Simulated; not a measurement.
# InP (F-43m): a series of runs, part 2 of 2

The steps go on from the part before.

## Step 4: Born charges, r2SCANh+D3(BJ)-ATM (volume scaled by 0.96)

The input, input.yaml:

```yaml
crystal:
  lattice:
    - [0.0, 2.8908937935, 2.8908937935]
    - [2.8908937935, 0.0, 2.8908937935]
    - [2.8908937935, 2.8908937935, 0.0]
  atoms:
    - { symbol: In, position: [0.0, 0.0, 0.0] }
    - { symbol: P, position: [0.75, 0.75, 0.75] }
hamiltonian:
  xc: r2scanh
  pseudopotentials: { kind: paw, core: small }
  dispersion: d3bjatm
kpoints:
  mp_grid: { grid: [5, 5, 5] }
scf:
  occupations: { method: fixed }
output:
  eigenvalues: true
dielectric:
  method: response
```

Potentials or basis: built-in PAW.

Run with:

```bash
$ dft run input.yaml --threads 1 --pin off --max-ram 2560MiB --backend cpu --events-out ev --progress --plain --runs-dir out
```

The program printed:

```text
Warning: of In the run reads no dataset of the core that `hamiltonian.pseudopotentials.core` asks for: this build lists none beside the file that it uses, or the input names that file
Warning: RAYON_NUM_THREADS=1 ignored (pool sized by the plan → 1); use --threads N
Engine: dft, x86_64-unknown-linux-gnu
Pseudopotentials: kind: paw
Pseudopotential: In, paw, valence charge 13, recommended cutoff 500 eV (meta_gga), In.paw
Pseudopotential: P, paw, valence charge 5, recommended cutoff 500 eV (meta_gga), P.paw
Functional definition: r2SCANh
  parameter a = 0.1
  parameter k0 = 0.174
  parameter k1 = 0.065
  parameter a1 = 4.9479
  exchange = (1 - a)*r2scan_x(k0 = k0, k1 = k1, a1 = a1) + a*exact_x
  correlation = r2scan_c
davidson cushion auto → on  (no smearing: the cushion is to keep the highest requested band from converging to the state above it; pin scf.eigensolver.cushion to override)
Crystal: 2 atoms, lattice volume = 48.320 Å³
Basis set: ecut = 500 eV, 1243 PW (Γ), exchange–correlation on 120×120×120 points (64 copies of the dense FFT grid, shifted against one another)
Bands: 13, of which v1, the nominal top of the filled ones, is band 9 counted from 1 (8 counted from 0)
Symmetry: 24 space group operations
k-points: 10 of 125 (time reversal used)
Non-local potential: In, projectors of the file, l = 0: 2, l = 1: 2, l = 2: 2, l = 3: 2
Non-local potential: P, projectors of the file, l = 0: 2, l = 1: 2, l = 2: 2
PAW form: soft (Blöchl's): semilocal exchange-correlation on the pseudo side does not see the compensation charge
PAW frozen core: In, regenerated for the run's functional, and the local potential with it (the file was generated under x = pbe(κ = 0.804, μ = 0.2195149727645171), c = pbe(β = 0.06672455060314922))
PAW frozen core: P, regenerated for the run's functional, and the local potential with it (the file was generated under x = pbe(κ = 0.804, μ = 0.2195149727645171), c = pbe(β = 0.06672455060314922))
PAW one-centre angular grid: In, 590 points (default); XC on 289 of its mesh's 2783 points in the sphere
PAW one-centre angular grid: P, 302 points (default); XC on 160 Gauss nodes
Initial density: superposition of atomic densities (neutral atoms: chi_scale 0, normalization atom), corrected by the library's trained network
Initial wavefunctions: pseudopotential atomic-orbital guess
Functional: x = r2scan, c = r2scan; τ floored in thin density (d = 2e-4 eV/Å³), warm-up for x = 0.9 r2scan + 0.1 exact, c = r2scan; τ floored in thin density (d = 2e-4 eV/Å³)
SCF iter   1: F=—  HF=-6371.981059 eV  |F-HF|=—  |Δ(HF+E_count)|=         —  Δρ=6.85e-3  dr2=1.54e-2  dr2_τ=1.32e-2  ethr=1.77e-3  ⟨swp⟩=8.0  Hψ=692  notcnv=0
preconditioner: auto → none  [insulator: Δε(μ)=1.340 eV  Ē_g=15.757 eV  n_scr=14 (ndim 8)  ℏωp=22.7 eV  f_vac=0.014]
SCF iter   2: F=—  HF=-6371.993342 eV  |F-HF|=—  |Δ(HF+E_count)|=   1.23e-2  Δρ=2.04e-3  dr2=1.72e-3  dr2_τ=8.75e-5  ethr=8.57e-5  ⟨swp⟩=3.8  Hψ=438  notcnv=0  defer=1
SCF iter   3: F=—  HF=-6371.993563 eV  |F-HF|=—  |Δ(HF+E_count)|=   2.21e-4  Δρ=1.12e-3  dr2=3.26e-4  dr2_τ=7.28e-6  ethr=9.53e-6  ⟨swp⟩=3.4  Hψ=317  notcnv=0
iter 4 solved again at ethr=1.20e-8 eV; its pass at ethr=1.81e-6 eV (dr2=2.16e-6 eV) is discarded
SCF iter   4: F=-6371.993677 eV  HF=-6371.993677 eV  |F-HF|=5.74e-7  |Δ(HF+E_count)|=   1.14e-4  Δρ=9.53e-5  dr2=1.95e-6  dr2_τ=4.08e-7  ethr=1.20e-8  ⟨swp⟩=4.7  Hψ=903  notcnv=0
eigensolver tolerance schedule: the retry pair's looser diagonalisation over-reported the residual by 0.11 of it (diagonalisation noise at 0.11 of the residual, at the tolerance the schedule requests for it); recorded, not acted on — ethr = c·dr2/N_el stays at c = 1.0e-1
SCF 1, on 13 bands, stopped early in 4 iterations: F = -6371.993677 eV; the run's SCF on all bands comes behind
Initial density: handed on by an earlier stage of this run
Initial wavefunctions: those handed on with the density
Functional: x = 0.9 r2scan + 0.1 exact, c = r2scan; τ floored in thin density (d = 2e-4 eV/Å³)
Frozen-core exchange: fock
SCF iter   1: F=—  HF=-6371.853697 eV  |F-HF|=—  |Δ(HF+E_count)|=         —  Δρ=9.55e-4  dr2=3.04e-4  dr2_τ=2.53e-5  ethr=1.08e-7  ⟨swp⟩=7.9  Hψ=811  notcnv=0
preconditioner: auto → none  [insulator: Δε(μ)=1.876 eV  Ē_g=16.691 eV  n_scr=14 (ndim 8)  ℏωp=22.7 eV  f_vac=0.010]
SCF iter   2: F=—  HF=-6371.853769 eV  |F-HF|=—  |Δ(HF+E_count)|=   7.28e-5  Δρ=1.80e-4  dr2=3.03e-5  dr2_τ=7.65e-7  ethr=1.08e-7  ⟨swp⟩=4.3  Hψ=510  notcnv=0
[... 13 lines left out ...]
SCF 3, on 13 bands, converged in 5 iterations: F = -6371.854078 eV; the run's SCF on all bands comes behind
hybrid outer 2: dexx = +1.554e-9 eV, tail = 1.02e-11 eV, Δε = 1.77e-4 eV (about 2.13e-6 eV left of the loop's levels)
k-points: 27 of 125 (irreducible under 4 space group operations, time reversal used)
Frozen-core exchange: fock
iter 1 solved again at ethr=1.00e-12 eV; its pass at ethr=1.00e-1 eV (dr2=1.01e-12 eV) is discarded
SCF iter   1: F=—  HF=-6371.854078 eV  |F-HF|=—  |Δ(HF+E_count)|=         —  Δρ=7.15e-8  dr2=1.14e-12  dr2_τ=2.96e-13  ethr=1.00e-12  ⟨swp⟩=3.5  Hψ=1310  notcnv=0
SCF iter   2: F=-6371.854078 eV  HF=-6371.854078 eV  |F-HF|=2.73e-12  |Δ(HF+E_count)|=  3.64e-12  Δρ=3.87e-8  dr2=3.31e-13  dr2_τ=8.83e-15  ethr=1.00e-12  ⟨swp⟩=2.0  Hψ=810  notcnv=0
SCF 4 converged in 2 iterations: F = -6371.854078 eV  dr2 = 3.31e-13
hybrid outer 1: dexx = +1.762e-13 eV, tail = 7.64e-13 eV
the response reads at least the filled bands of the reference SCF and the lowest empty band at each k-point, and that SCF's band table does not vouch for those bands. The notice of the band table in this run's record says why
NSCF: frozen V_eff on 27 k-points
NSCF: frozen V_eff on 6 k-points
DFPT response loops at Γ: preconditioner auto → none (the input reference at scf.mixing.eps_inf says where Resta's filter doesn't serve); β = 0.50; Broyden in place of MSR1
WARN: field response: the 5×5×5 k-mesh looks too coarse for the field response at k = (0.0000, 0.0000, 0.0000), direct gap 1.893 eV: take ε∞, Z* and everything formed from them as unconverged in the mesh. The response there varies over an interband length of 2.15 Å as this mesh's differences read it, which a coarse mesh reads short; the mesh's real-space period, 20.4 Å, is under 14 times that, 30.1 Å: their error is not read (the exact derivative of the filled states in the wavevector is not taken: on PAW files it is not made); type a denser kpoints.mp_grid, and compare
hybrid SCF converged: 1 outer / 2 inner (+0 warm-up), last move |dexx| = 1.76e-13 eV, tail = 7.64e-13 eV
Stability not checked: this state was not tested for a lower state beside it, because the functional holds exact exchange (a hybrid, or Hartree-Fock), whose exchange loop this test does not read (fock_operator; see scf.lower_state_search)
Free energy (F): -6371.854078 eV
Frozen-core exchange: fock
Harris-Foulkes:  -6371.854078 eV  (|F-HF|=2.73e-12)
Internal energy: -6371.854078 eV  (E = F + TS)
E sigma→0 (E₀):  -6371.854078 eV
Fermi energy:    7.095173 eV
--- Per-component energies (eV) ---
  E_band       = -66.876227
  E_kinetic    = 315.140607
  E_local      = -1375.275203  (includes V_loc(G=0)·N_el)
  E_nonlocal   = 401.518981
  E_hartree    = 544.971422
  E_xc         = -236.328019
  E_vxc        = -156.184095  (∫ρ·V_xc dr)
  E_exx        = -19.216017  (= α·E_x^exact, valence–valence)
  E_paw        = -4765.835706  (= ΣΔE_a)
  E_vpaw       = -312.502107  (= ΣTr[D̂ρ^β])
  E_aug_tail   = 0.000008  (compensation charges beyond the density's cutoff)
  E_vtau       = 8.914773  (kinetic-family band-sum trace: ∫τ·v_τ [+ j·A + Jᵃ·Aᵃ] dr)
  E_ewald      = -1237.432396
  E_disp       = -0.333995  (pairwise vdW)
  E_core_change = 0.936240  (= ΣΔE_core)
  E_smearing   = -0.000000  (= −TS)
  E_closure    = 0.000000  (closes the sum)
  Σ components = -6371.854078   (vs F -6371.854078, Δ=0.00e0)
--- Band table (eV; the first three rows and the last of 27) ---
  k-point 0: bands = ["-8.3836", "-8.3836", "-8.3836", "-8.1896", "-8.1896", "-5.6643", "7.0952", "7.0952", "7.0952", "8.9878", "12.0576", "12.0576", "12.0576"]
  k-point 1: bands = ["-8.4384", "-8.3630", "-8.3630", "-8.1884", "-8.1884", "-5.1522", "4.2443", "6.6318", "6.6318", "9.9691", "12.6846", "12.6846", "12.9364"]
  k-point 2: bands = ["-8.5174", "-8.3380", "-8.3380", "-8.1775", "-8.1775", "-3.9692", "1.2779", "6.0636", "6.0636", "9.6261", "12.8413", "12.8413", "15.0939"]
  k-point 26: bands = ["-8.5628", "-8.3095", "-8.2761", "-8.2151", "-8.1698", "-3.1209", "1.2235", "3.6278", "4.5317", "11.8096", "12.2470", "13.2341", "16.0939"]
--- Dielectric response (ions clamped): 1 representative field direction + reference, on 27 of 125 k-points (Σ response iterations 20) ---
  k mesh reduced under 4 symmetry operations, with k and −k counted as one. Each operation leaves every solved perturbation unchanged. A smaller set is not considered because the run solves the response to a homogeneous field
  Exact exchange: at most 4 evaluations a response; the last evaluation left at most 0.006 of the energy left before it
  ε∞ (high-frequency dielectric tensor):
        8.075231     0.000000     0.000000
       -0.000000     8.075231     0.000000
        0.000000     0.000000     8.075231
  Born effective charges Z* (e; rows j = field, columns β = displacement):
    site 0:
         2.50080    0.00000    0.00000
         0.00000    2.50080    0.00000
         0.00000   -0.00000    2.50080
    site 1:
        -2.50080   -0.00000   -0.00000
        -0.00000   -2.50080   -0.00000
        -0.00000    0.00000   -2.50080
  Z* charge neutrality: 5.976e-6 e pre-enforcement
  k-mesh period / interband length: 20.4 Å / 2.15 Å = 9.51 at k = (0.0000, 0.0000, 0.0000), direct gap 1.893 eV — UNDER 14: by this measure the k-mesh is too coarse for the response
```

It took 87 s on 1 thread of Intel Xeon 6975P-C (Granite Rapids), shared host; peak memory 1.7 GiB.

What came out:

```
Free energy            : -6371.8541 eV
Band gap on the k mesh : 1.89 eV, direct
```

Caveat: odd divisions of the mesh miss points on the zone boundary, where band edges often lie, so the gap on the mesh can be too wide; spin-orbit coupling is left out, which moves the levels of the heavy elements; the PAW data sets come from PBE, with cores solved anew for the run's functional, which leaves a small shift of forces and pressure.

## Step 5: Density of states, BLYP

The input, input.yaml:

```yaml
crystal:
  lattice:
    - [0.0, 2.9305, 2.9305]
    - [2.9305, 0.0, 2.9305]
    - [2.9305, 2.9305, 0.0]
  atoms:
    - { symbol: In, position: [0.0, 0.0, 0.0] }
    - { symbol: P, position: [0.75, 0.75, 0.75] }
hamiltonian:
  xc: blyp
  pseudopotentials: { kind: paw, core: small }
kpoints:
  mp_grid: { grid: [8, 8, 8] }
scf:
  occupations: { method: cold, width: 0.01 }
  n_extra_bands: 6
output:
  forces: true
  stress: true
  eigenvalues: true
  dos: { projected: false, de: 0.05, nscf_kmesh: { grid: [12, 12, 12] } }
```

Potentials or basis: built-in PAW.

Run with:

```bash
$ dft run input.yaml --threads 1 --pin off --max-ram 2560MiB --backend cpu --events-out ev --progress --plain --runs-dir out
```

The program printed:

```text
Warning: of In the run reads no dataset of the core that `hamiltonian.pseudopotentials.core` asks for: this build lists none beside the file that it uses, or the input names that file
Warning: RAYON_NUM_THREADS=1 ignored (pool sized by the plan → 1); use --threads N
scf.n_extra_bands = 6 over 9 filled bands (N_el = 18.0): the run solves 15 bands
[... 2 set-up lines as earlier in the session ...]
Pseudopotential: In, paw, valence charge 13, recommended cutoff 420 eV (normal), In.paw
Pseudopotential: P, paw, valence charge 5, recommended cutoff 420 eV (normal), P.paw
Functional definition: BLYP
  parameter beta = 0.0042
  parameter a = 0.04918
  parameter b = 0.132
  parameter c = 0.2533
  parameter d = 0.349
  exchange = b88_x(beta = beta)
  correlation = lyp_c(a = a, b = b, c = c, d = d)
Crystal: 2 atoms, lattice volume = 50.333 Å³
Basis set: ecut = 420 eV, 941 PW (Γ), exchange–correlation on 60×60×60 points (8 copies of the dense FFT grid, shifted against one another)
Bands: 15, of which v1, the nominal top of the filled ones, is band 9 counted from 1 (8 counted from 0)
[... 2 set-up lines as earlier in the session ...]
k-points: 29 of 512 (time reversal used)
[... 5 set-up lines as earlier in the session ...]
PAW one-centre angular grid: In, 590 points (default); XC on 64 Gauss nodes
PAW one-centre angular grid: P, 110 points (default); XC on 64 Gauss nodes
[... 2 set-up lines as earlier in the session ...]
Functional: x = b88, c = lyp
SCF iter   1: F=—  HF=-6374.021533 eV  |F-HF|=—  |Δ(HF+E_count)|=         —  Δρ=4.74e-3  dr2=1.07e-2  ethr=1.77e-3  ⟨swp⟩=6.4  Hψ=2846  notcnv=0
preconditioner: auto → none  [insulator: Δε(μ)=0.618 eV  Ē_g=16.349 eV  σ=0.010 eV  W_gap=1.00  n_scr=14 (ndim 8)  ℏωp=22.2 eV  f_vac=0.021  D(μ)=0.00/eV (n_scr^D=0)  ε∞_Penn≈2.8]
SCF iter   2: F=—  HF=-6374.016878 eV  |F-HF|=—  |Δ(HF+E_count)|=   4.65e-3  S|Δr|=    0.00e0  Δρ=2.48e-3  dr2=1.74e-3  ethr=5.93e-5  ⟨swp⟩=3.3  Hψ=1028  notcnv=0  defer=46
SCF iter   3: F=—  HF=-6374.016518 eV  |F-HF|=—  |Δ(HF+E_count)|=   3.59e-4  S|Δr|=    0.00e0  Δρ=6.98e-4  dr2=1.54e-4  ethr=9.66e-6  ⟨swp⟩=3.0  Hψ=768  notcnv=0  defer=46
SCF iter   4: F=—  HF=-6374.016508 eV  |F-HF|=—  |Δ(HF+E_count)|=   1.00e-5  S|Δr|=    0.00e0  Δρ=8.57e-5  dr2=2.80e-6  ethr=8.53e-7  ⟨swp⟩=2.3  Hψ=496  notcnv=0  defer=46
SCF iter   5: F=—  HF=-6374.016509 eV  |F-HF|=—  |Δ(HF+E_count)|=   2.23e-7  S|Δr|=    0.00e0  Δρ=2.07e-5  dr2=1.63e-7  ethr=1.56e-8  ⟨swp⟩=2.3  Hψ=508  notcnv=0  defer=46
SCF iter   6: F=-6374.016509 eV  HF=-6374.016509 eV  |F-HF|=3.88e-8  |Δ(HF+E_count)|=   6.75e-8  S|Δr|=    0.00e0  Δρ=9.94e-6  dr2=3.92e-8  ethr=5.56e-10  ⟨swp⟩=9.6  Hψ=2376  notcnv=0
SCF 1 converged in 6 iterations: F = -6374.016509 eV  dr2 = 3.92e-8
NSCF: frozen V_eff on 72 k-points
SCF converged after 6 iterations
Stability not checked: this state was not tested for a lower state beside it, because cold or Methfessel-Paxton smearing, or corrected tetrahedra, fill the levels in a way that the test cannot read (fill_not_monotonic; see scf.lower_state_search)
Free energy (F): -6374.016509 eV
Harris-Foulkes:  -6374.016509 eV  (|F-HF|=3.88e-8)
Internal energy: -6374.016509 eV  (E = F + TS)
E sigma→0 (E₀):  -6374.016509 eV
Fermi energy:    7.715646 eV
Step filling:    the computed levels leave a gap of 0.5993 eV = 59.9 smearing widths at the electron count; against every level under it full and every level over it empty, smearing changes F+E_penalty+E_count by +0.00e0 meV and its σ→0 estimate by +0.00e0 meV
--- Per-component energies (eV) ---
  E_band       = -45.113915
  E_kinetic    = 315.307232
  E_local      = -1399.827166  (includes V_loc(G=0)·N_el)
  E_nonlocal   = 401.064163
  E_hartree    = 552.399950
  E_xc         = -273.657513
  E_vxc        = -156.525800  (∫ρ·V_xc dr)
  E_paw        = -4748.422198  (= ΣΔE_a)
  E_vpaw       = -309.940096  (= ΣTr[D̂ρ^β])
  E_aug_tail   = 0.000031  (compensation charges beyond the density's cutoff)
  E_ewald      = -1220.708286
  E_core_change = -0.172721  (= ΣΔE_core)
  E_smearing   = -0.000000  (= −TS)
  E_closure    = 0.000000  (closes the sum)
  Σ components = -6374.016509   (vs F -6374.016509, Δ=0.00e0)
--- Forces (eV/Å), atoms counted from 1 ---
  atom   1  In    -0.00000000     0.00000000    -0.00000000
  atom   2  P      0.00000000    -0.00000000     0.00000000
  max |Σ_I F_I| component: 9.25e-17 eV/Å
--- Stress (GPa, compression-positive) ---
        6.749125       0.000000      -0.000000
        0.000000       6.749125       0.000000
       -0.000000       0.000000       6.749125
  P = ⅓ Tr σ = 6.7491 GPa (67.491 kbar)
--- Band table (eV; the first three rows and the last of 29) ---
  k-point 0: bands = ["-6.8227", "-6.8227", "-6.8227", "-6.6725", "-6.6725", "-4.1158", "7.4089", "7.4089", "7.4089", "8.0082", "11.5091", "11.5091", "11.5091", "16.1728", "16.9267"]
  k-point 1: bands = ["-6.8415", "-6.8154", "-6.8154", "-6.6724", "-6.6724", "-3.9390", "5.8440", "7.2247", "7.2247", "8.9873", "11.6801", "11.7827", "11.7827", "16.3250", "16.3250"]
  k-point 2: bands = ["-6.8842", "-6.7997", "-6.7997", "-6.6699", "-6.6699", "-3.4458", "3.9574", "6.8559", "6.8559", "9.1556", "12.2123", "12.2123", "12.7578", "16.1058", "16.1058"]
  k-point 28: bands = ["-6.9731", "-6.7635", "-6.7276", "-6.6926", "-6.6576", "-1.6912", "1.7717", "4.5152", "4.5521", "11.7210", "11.8190", "12.9900", "13.7548", "17.5344", "18.6906"]
```

dos.tsv:

```text
# E-E_F[eV]	g_bin_mean(E)[states/eV]	N(E)
# format = dft-dos/2
# fermi_ev = 7.715646
# fermi_mp_grid = 12 12 12
# fermi_mp_shift = 0 0 0
# nscf_kmesh_grid = 12 12 12
# nscf_kmesh_shift = 0 0 0
# g_bin_mean(E): the states in a bin one row spacing wide, centred on E, divided by that spacing. States that the method places at a single energy (under output.dos.method: tetrahedron, those of a tetrahedron whose four corners have one energy) are counted whole in the row whose bin holds that energy (on the edge of two bins, in the lower row). The sum of g_bin_mean over a run of rows, times the row spacing, is the number of states from half a spacing under the first of them to half a spacing over the last (a plain sum, not the trapezoid rule).
-15.222096	0.000000e0	0.000000e0
-15.172096	0.000000e0	0.000000e0
-15.122096	0.000000e0	0.000000e0
-15.072096	0.000000e0	0.000000e0
-15.022096	0.000000e0	0.000000e0
-14.972096	0.000000e0	0.000000e0
[... 528 lines left out ...]
11.477904	0.000000e0	3.000000e1
11.527904	0.000000e0	3.000000e1
```

It took 3.1 s on 1 thread of Intel Xeon 6975P-C (Granite Rapids), shared host; peak memory 0.42 GiB.

What came out:

```yaml
Free_energy: -6374.0165 eV
Pressure: 6.7 GPa
Band_gap_on_the_k_mesh: 0.60 eV, direct
```

States per cell in windows of 1 eV (zero at the valence-band top; states under -8 eV left out):
```tsv
from (eV)	total
-8.0	0.00
-7.0	0.00
-6.0	1.16
-5.0	0.48
-4.0	0.43
-3.0	1.54
-2.0	1.72
-1.0	0.67
0.0	0.00
1.0	0.11
2.0	1.42
3.0	1.08
4.0	1.56
5.0	1.60
6.0	1.03
7.0	1.15
```

Caveat: spin-orbit coupling is left out, which moves the levels of the heavy elements; the PAW data sets come from PBE, with cores solved anew for the run's functional, which leaves a small shift of forces and pressure.

## Step 6: Overview

```csv
task,level,potentials or basis,spin,cell,k mesh,cutoff (eV),smearing,gap on the mesh (eV)
Wannier functions,PBEsol,PseudoDojo standard (PBEsol files),"collinear, program default start",as given,8 × 8 × 8,952,gaussian 0.05 eV,0.61
Born charges,r2SCANh+D3(BJ)-ATM,built-in PAW,off,volume scaled by 0.96,5 × 5 × 5,500,fixed,1.89
density of states,BLYP,built-in PAW,off,as given,8 × 8 × 8,420,cold 0.01 eV,0.60
```

Caveats: spin-orbit coupling is left out, which moves the levels of the heavy elements; the PAW data sets come from PBE, with cores solved anew for the run's functional, which leaves a small shift of forces and pressure (some runs); odd divisions of the mesh miss points on the zone boundary, where band edges often lie, so the gap on the mesh can be too wide (some runs).

Absolute energies hang on the potentials; compare differences alone.

## Step 7: How close it comes

Step 3. Measured gap of InP: 1.4236 eV (direct; 1.6 K; a printed reference work, data compilation). This calculation gives 0.61 eV (-0.81 eV). Spin-orbit coupling on In is left out. The value is that of PBEsol, without temperature or zero-point motion. Semilocal functionals fall short of measured gaps as a rule.

Step 5. A measured gap of InP is 1.4236 eV (direct; 1.6 K; a printed reference work, data compilation); the calculated 0.60 eV misses it by -0.82 eV. Spin-orbit coupling on In is left out. The value is that of BLYP, without temperature or zero-point motion. Semilocal functionals fall short of measured gaps as a rule.
